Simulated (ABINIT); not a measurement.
# SrTl (Pm-3m) in ABINIT: equation of state

Aim: energy against volume of SrTl in PBE, for its equilibrium volume and stiffness.

Everything below comes from runs of ABINIT 10.8.3 (patched build). Logs are shortened: lines on timing, memory, paths and dates and some standing lists are left out, and cuts for length are marked. The log counts tension as positive stress, the text compression.

### Step 1. Starting point

Symmetry: Pm-3m, No. 221, cubic system. Conventional cell: a = 4.032 Å, b = 4.032 Å, c = 4.032 Å, α = 90.00°, β = 90.00°, γ = 90.00°. Tl (site symmetry m-3m) is surrounded by 8 Sr at 3.49 Å. Around Sr (site symmetry m-3m) lie 8 Tl at 3.49 Å.

### Step 2. Equation of state, PBE

run.abi reads:

```
ndtset 7
getwfk -1
scalecart1 3*0.9795861087
scalecart2 3*0.9864848297
scalecart3 3*0.9932883884
scalecart4 3*1.0000000000
scalecart5 3*1.0066227096
scalecart6 3*1.0131594038
scalecart7 3*1.0196128224

pp_dirpath "./"
pseudos "Tl.GGA_PBE-JTH.xml, Sr.GGA_PBE-JTH.xml"

acell 4.032 4.032 4.032 Angstrom
rprim
     1.0000000000     0.0000000000     0.0000000000
     0.0000000000     1.0000000000     0.0000000000
     0.0000000000     0.0000000000     1.0000000000
ntypat 2
znucl 81 38
natom 2
typat 1 2
xred
     0.5000000000     0.5000000000     0.5000000000
     0.0000000000     0.0000000000     0.0000000000

ecut 598.650497 eV
pawecutdg 44.0

kptopt 1
ngkpt 7 7 7
nshiftk 1
shiftk 0.0 0.0 0.0

ixc 11

nband 16
occopt 3
tsmear 0.05 eV

nstep 100
tolvrs 1.0e-9

iomode 3
prtwf 1
prtden 0
prteig 0
prtebands 0
```

Potentials or basis: JTH PAW PBE v2.0.

The run is started by

```
$ abinit run.abi > log 2>&1
```

run.abo:

```text
.Version 10.8.3 of ABINIT
 DATASET    1 : space group Pm -3 m (#221); Bravais cP (primitive cubic)
================================================================================
 Values of the parameters that define the memory need for DATASET  1.
     intxc =       0    ionmov =       0      iscf =      17    lmnmax =      18
     lnmax =       6     mgfft =      32  mpssoang =       3    mqgrid =    3001
     natom =       2  nloc_mem =       2    nspden =       1   nspinor =       1
    nsppol =       1      nsym =      48    n1xccc =       1    ntypat =       2
    occopt =       3   xclevel =       2
       mpw =        2070          nfft =       32768          nkpt =          20
 PAW method is used; the additional fine FFT grid is defined by:
   mgfftf=        48    nfftf =    110592
================================================================================
================================================================================
[... 71 lines left out ...]
 DATASET    7 : space group Pm -3 m (#221); Bravais cP (primitive cubic)
================================================================================
 Values of the parameters that define the memory need for DATASET  7.
     intxc =       0    ionmov =       0      iscf =      17    lmnmax =      18
     lnmax =       6     mgfft =      36  mpssoang =       3    mqgrid =    3001
     natom =       2  nloc_mem =       2    nspden =       1   nspinor =       1
    nsppol =       1      nsym =      48    n1xccc =       1    ntypat =       2
    occopt =       3   xclevel =       2
       mpw =        2326          nfft =       46656          nkpt =          20
 PAW method is used; the additional fine FFT grid is defined by:
   mgfftf=        48    nfftf =    110592
================================================================================
================================================================================

--------------------------------------------------------------------------------
------------- Echo of variables that govern the present computation ------------
--------------------------------------------------------------------------------
 -outvars: echo values of preprocessed input variables --------
            acell      7.6193757397E+00  7.6193757397E+00  7.6193757397E+00 Bohr
              amu      2.04383300E+02  8.76200000E+01
             ecut      2.20000000E+01 Hartree
           getwfk          -1
              ixc          11
           jdtset        1    2    3    4    5    6    7
         kptrlatt        7    0    0      0    7    0      0    0    7
          kptrlen1     5.22468424E+01
          kptrlen2     5.26147901E+01
          kptrlen3     5.29776621E+01
          kptrlen4     5.33356302E+01
          kptrlen5     5.36888566E+01
          kptrlen6     5.40374953E+01
          kptrlen7     5.43816924E+01
            natom           2
            nband          16
           ndtset           7
            ngfft1         32      32      32
            ngfft2         32      32      32
            ngfft3         32      32      32
            ngfft4         36      36      36
            ngfft5         36      36      36
            ngfft6         36      36      36
            ngfft7         36      36      36
          ngfftdg          48      48      48
             nkpt          20
            nstep         100
             nsym          48
           ntypat           2
           occopt           3
        pawecutdg      4.40000000E+01 Hartree
         pawxcdev           0
           prtden           0
        prtebands           0
           prteig           0
            rprim1     9.7958610870E-01  0.0000000000E+00  0.0000000000E+00
                       0.0000000000E+00  9.7958610870E-01  0.0000000000E+00
                       0.0000000000E+00  0.0000000000E+00  9.7958610870E-01
            rprim2     9.8648482970E-01  0.0000000000E+00  0.0000000000E+00
                       0.0000000000E+00  9.8648482970E-01  0.0000000000E+00
                       0.0000000000E+00  0.0000000000E+00  9.8648482970E-01
            rprim3     9.9328838840E-01  0.0000000000E+00  0.0000000000E+00
                       0.0000000000E+00  9.9328838840E-01  0.0000000000E+00
                       0.0000000000E+00  0.0000000000E+00  9.9328838840E-01
            rprim4     1.0000000000E+00  0.0000000000E+00  0.0000000000E+00
                       0.0000000000E+00  1.0000000000E+00  0.0000000000E+00
                       0.0000000000E+00  0.0000000000E+00  1.0000000000E+00
            rprim5     1.0066227096E+00  0.0000000000E+00  0.0000000000E+00
                       0.0000000000E+00  1.0066227096E+00  0.0000000000E+00
                       0.0000000000E+00  0.0000000000E+00  1.0066227096E+00
            rprim6     1.0131594038E+00  0.0000000000E+00  0.0000000000E+00
                       0.0000000000E+00  1.0131594038E+00  0.0000000000E+00
                       0.0000000000E+00  0.0000000000E+00  1.0131594038E+00
            rprim7     1.0196128224E+00  0.0000000000E+00  0.0000000000E+00
                       0.0000000000E+00  1.0196128224E+00  0.0000000000E+00
                       0.0000000000E+00  0.0000000000E+00  1.0196128224E+00
          spgroup         221
           tolvrs      1.00000000E-09
           tsmear      1.83746611E-03 Hartree
            typat      1  2
           useylm           1
           xangst1     1.9748455951E+00  1.9748455951E+00  1.9748455951E+00
                       0.0000000000E+00  0.0000000000E+00  0.0000000000E+00
           xangst2     1.9887534167E+00  1.9887534167E+00  1.9887534167E+00
                       0.0000000000E+00  0.0000000000E+00  0.0000000000E+00
           xangst3     2.0024693910E+00  2.0024693910E+00  2.0024693910E+00
                       0.0000000000E+00  0.0000000000E+00  0.0000000000E+00
           xangst4     2.0160000000E+00  2.0160000000E+00  2.0160000000E+00
                       0.0000000000E+00  0.0000000000E+00  0.0000000000E+00
           xangst5     2.0293513826E+00  2.0293513826E+00  2.0293513826E+00
                       0.0000000000E+00  0.0000000000E+00  0.0000000000E+00
           xangst6     2.0425293581E+00  2.0425293581E+00  2.0425293581E+00
                       0.0000000000E+00  0.0000000000E+00  0.0000000000E+00
           xangst7     2.0555394500E+00  2.0555394500E+00  2.0555394500E+00
                       0.0000000000E+00  0.0000000000E+00  0.0000000000E+00
            xcart1     3.7319173158E+00  3.7319173158E+00  3.7319173158E+00
                       0.0000000000E+00  0.0000000000E+00  0.0000000000E+00
            xcart2     3.7581992895E+00  3.7581992895E+00  3.7581992895E+00
                       0.0000000000E+00  0.0000000000E+00  0.0000000000E+00
            xcart3     3.7841187245E+00  3.7841187245E+00  3.7841187245E+00
                       0.0000000000E+00  0.0000000000E+00  0.0000000000E+00
            xcart4     3.8096878698E+00  3.8096878698E+00  3.8096878698E+00
                       0.0000000000E+00  0.0000000000E+00  0.0000000000E+00
            xcart5     3.8349183263E+00  3.8349183263E+00  3.8349183263E+00
                       0.0000000000E+00  0.0000000000E+00  0.0000000000E+00
            xcart6     3.8598210909E+00  3.8598210909E+00  3.8598210909E+00
                       0.0000000000E+00  0.0000000000E+00  0.0000000000E+00
            xcart7     3.8844066014E+00  3.8844066014E+00  3.8844066014E+00
                       0.0000000000E+00  0.0000000000E+00  0.0000000000E+00
             xred      5.0000000000E-01  5.0000000000E-01  5.0000000000E-01
                       0.0000000000E+00  0.0000000000E+00  0.0000000000E+00
            znucl       81.00000   38.00000

================================================================================

 chkinp: Checking input parameters for consistency, jdtset=   1.

 chkinp: Checking input parameters for consistency, jdtset=   2.
[... 40 lines left out ...]
 getcut: wavevector=  0.0000  0.0000  0.0000  ngfft=  48  48  48
         ecut(hartree)=     44.000   => boxcut(ratio)=   2.15371

--- Pseudopotential description ------------------------------------------------
- pspini: atom type   1  psp file is ./Tl.GGA_PBE-JTH.xml
 Pseudopotential format is: paw10
 basis_size (lnmax)=  6 (lmn_size= 18), orbitals=   0   0   1   1   2   2
 Spheres core radius: rc_sph= 2.41559714
 Shapefunction is BESSEL type: shapef(r,l)=aa(1,l)*jl(q(1,l)*r)+aa(2,l)*jl(q(2,l)*r)
 Radius for shape functions =  2.01775809
 Compensation charge density is not taken into account in XC energy/potential

- pspini: atom type   2  psp file is ./Sr.GGA_PBE-JTH.xml
 Pseudopotential format is: paw10
 basis_size (lnmax)=  6 (lmn_size= 18), orbitals=   0   0   1   1   2   2
 Spheres core radius: rc_sph= 2.20669967
 Shapefunction is SIN type: shapef(r)=[sin(pi*r/rshp)/(pi*r/rshp)]**2
 Radius for shape functions =  1.70850426
 Compensation charge density is not taken into account in XC energy/potential

   1.05734975E+03                                ecore*ucvol(ha*bohr**3)
--------------------------------------------------------------------------------

[... 541 lines left out ...]
 getcut: wavevector=  0.0000  0.0000  0.0000  ngfft=  36  36  36
         ecut(hartree)=     22.000   => boxcut(ratio)=   2.23772

 getcut : COMMENT -
  Note that boxcut > 2.2 ; recall that boxcut=Gcut(box)/Gcut(sphere) = 2
  is sufficient for exact treatment of convolution.
  Such a large boxcut is a waste : you could raise ecut
  e.g. ecut=   27.540764 Hartrees makes boxcut=2

 Fine grid specifications (used for densities):

 getcut: wavevector=  0.0000  0.0000  0.0000  ngfft=  48  48  48
         ecut(hartree)=     44.000   => boxcut(ratio)=   2.10975
--------------------------------------------------------------------------------
[... 175 lines left out ...]
 getcut: wavevector=  0.0000  0.0000  0.0000  ngfft=  36  36  36
         ecut(hartree)=     22.000   => boxcut(ratio)=   2.22300

 getcut : COMMENT -
  Note that boxcut > 2.2 ; recall that boxcut=Gcut(box)/Gcut(sphere) = 2
  is sufficient for exact treatment of convolution.
  Such a large boxcut is a waste : you could raise ecut
  e.g. ecut=   27.179567 Hartrees makes boxcut=2

 Fine grid specifications (used for densities):

 getcut: wavevector=  0.0000  0.0000  0.0000  ngfft=  48  48  48
         ecut(hartree)=     44.000   => boxcut(ratio)=   2.09587
--------------------------------------------------------------------------------
[... 175 lines left out ...]
 getcut: wavevector=  0.0000  0.0000  0.0000  ngfft=  36  36  36
         ecut(hartree)=     22.000   => boxcut(ratio)=   2.20866

 getcut : COMMENT -
  Note that boxcut > 2.2 ; recall that boxcut=Gcut(box)/Gcut(sphere) = 2
  is sufficient for exact treatment of convolution.
  Such a large boxcut is a waste : you could raise ecut
  e.g. ecut=   26.829984 Hartrees makes boxcut=2

 Fine grid specifications (used for densities):

 getcut: wavevector=  0.0000  0.0000  0.0000  ngfft=  48  48  48
         ecut(hartree)=     44.000   => boxcut(ratio)=   2.08234
--------------------------------------------------------------------------------
[... 327 lines left out ...]
-Cartesian components of stress tensor (GPa)         [Pressure= -2.0794E-01 GPa]
- sigma(1 1)=  2.07944707E-01  sigma(3 2)=  0.00000000E+00
- sigma(2 2)=  2.07944707E-01  sigma(3 1)=  0.00000000E+00
- sigma(3 3)=  2.07944707E-01  sigma(2 1)=  0.00000000E+00

== END DATASET(S) ==============================================================
================================================================================

 -outvars: echo values of variables after computation  --------
            acell      7.6193757397E+00  7.6193757397E+00  7.6193757397E+00 Bohr
           etotal1    -8.2308021574E+01
           etotal2    -8.2309022114E+01
           etotal3    -8.2309776864E+01
           etotal4    -8.2310311534E+01
           etotal5    -8.2310653127E+01
           etotal6    -8.2310823609E+01
           etotal7    -8.2310841087E+01
            fcart1    -0.0000000000E+00 -0.0000000000E+00 -0.0000000000E+00
                      -0.0000000000E+00 -0.0000000000E+00 -0.0000000000E+00
            fcart2    -0.0000000000E+00 -0.0000000000E+00 -0.0000000000E+00
                      -0.0000000000E+00 -0.0000000000E+00 -0.0000000000E+00
            fcart3    -0.0000000000E+00 -0.0000000000E+00 -0.0000000000E+00
                      -0.0000000000E+00 -0.0000000000E+00 -0.0000000000E+00
            fcart4    -0.0000000000E+00 -0.0000000000E+00 -0.0000000000E+00
                      -0.0000000000E+00 -0.0000000000E+00 -0.0000000000E+00
            fcart5    -0.0000000000E+00 -0.0000000000E+00 -0.0000000000E+00
                      -0.0000000000E+00 -0.0000000000E+00 -0.0000000000E+00
[... 38 lines left out ...]
                       0.0000000000E+00  0.0000000000E+00  0.0000000000E+00
           xangst1     1.9748455951E+00  1.9748455951E+00  1.9748455951E+00
                       0.0000000000E+00  0.0000000000E+00  0.0000000000E+00
           xangst2     1.9887534167E+00  1.9887534167E+00  1.9887534167E+00
                       0.0000000000E+00  0.0000000000E+00  0.0000000000E+00
           xangst3     2.0024693910E+00  2.0024693910E+00  2.0024693910E+00
                       0.0000000000E+00  0.0000000000E+00  0.0000000000E+00
           xangst4     2.0160000000E+00  2.0160000000E+00  2.0160000000E+00
                       0.0000000000E+00  0.0000000000E+00  0.0000000000E+00
           xangst5     2.0293513826E+00  2.0293513826E+00  2.0293513826E+00
                       0.0000000000E+00  0.0000000000E+00  0.0000000000E+00
           xangst6     2.0425293581E+00  2.0425293581E+00  2.0425293581E+00
                       0.0000000000E+00  0.0000000000E+00  0.0000000000E+00
           xangst7     2.0555394500E+00  2.0555394500E+00  2.0555394500E+00
                       0.0000000000E+00  0.0000000000E+00  0.0000000000E+00
             xred      5.0000000000E-01  5.0000000000E-01  5.0000000000E-01
                       0.0000000000E+00  0.0000000000E+00  0.0000000000E+00
 Calculation completed.
```

It took 2.1 min on 1 thread of Arm Neoverse V1, shared host; peak memory 0.15 GiB.

What came out:

```yaml
Equilibrium_volume: 34.49 Å³/atom
Bulk_modulus: 25 GPa
Pressure_derivative_of_the_bulk_modulus: 5.4
```

Energy against volume, from the lowest point:
```tsv
volume (Å³/atom)	energy (meV/atom)
30.808	38.36
31.463	24.75
32.119	14.48
32.774	7.20
33.430	2.56
34.085	0.24
34.741	0.00
```

Caveat: pressures at fixed basis lie under the slope of the energies. Spin-orbit coupling is left out, which matters for the levels of Tl.
